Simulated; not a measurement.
The system is LaAg.

```
CELL_PARAMETERS angstrom
3.76000 0.00000 0.00000
0.00000 3.76000 0.00000
0.00000 0.00000 3.76000
ATOMIC_POSITIONS crystal
La 0.50000 0.50000 0.50000
Ag 0.00000 0.00000 0.00000
```

```yaml
Program: an electronic-structure code
Task: single point
Functional: PBEsol
Potentials_or_basis: built-in PAW
Cutoff: "420 eV (not typed: the program's choice for these potentials)"
k_mesh: 7 × 7 × 7
Occupations: fermi-dirac, width 0.05 eV
Spin: no spin polarisation
```

On this cell: pressure -0.4 GPa; largest force zero by symmetry; band gap on the k mesh none (metal or under the smearing width).

The same run follows on a disturbed copy (atoms moved at random, drawn with an rms of 0.05 Å):

```
La Ag
1.0
     3.76000    0.00000    0.00000
     0.00000    3.76000    0.00000
     0.00000    0.00000    3.76000
La Ag
1 1
Direct
  0.49446 0.48758 0.49158
  0.00205 0.00561 0.00490
```

**Question.** What changes?

**Answer.** The energy (extrapolated to zero smearing) moves by +4.4 meV/atom; pressure -0.3 GPa; largest force 0.199 eV/Å; band gap on the k mesh none (metal or under the smearing width).

Forces in eV/Å, atoms in the order of the input:
```
La   0.064  0.151  0.112
Ag  -0.064 -0.151 -0.112
```

Stress tensor (GPa, compression positive):
```
-0.27  0.05  0.03
 0.05 -0.30  0.08
 0.03  0.08 -0.28
```

Caveats: the PAW data sets come from PBE, with cores solved anew for the run's functional, which leaves a small shift of forces and pressure.

Of two timed runs behind this (PBEsol single point; inputs of 2 atoms), the shorter needed 1.4 s of wall time and the longer 13 s, on 2 threads of Arm Neoverse V1. Launch command: `dft run input.yaml --threads 2 --pin off --max-ram 5632MiB --backend cpu --events-out ev --progress --plain --runs-dir out`. The hosts were shared, and the program was a development build.
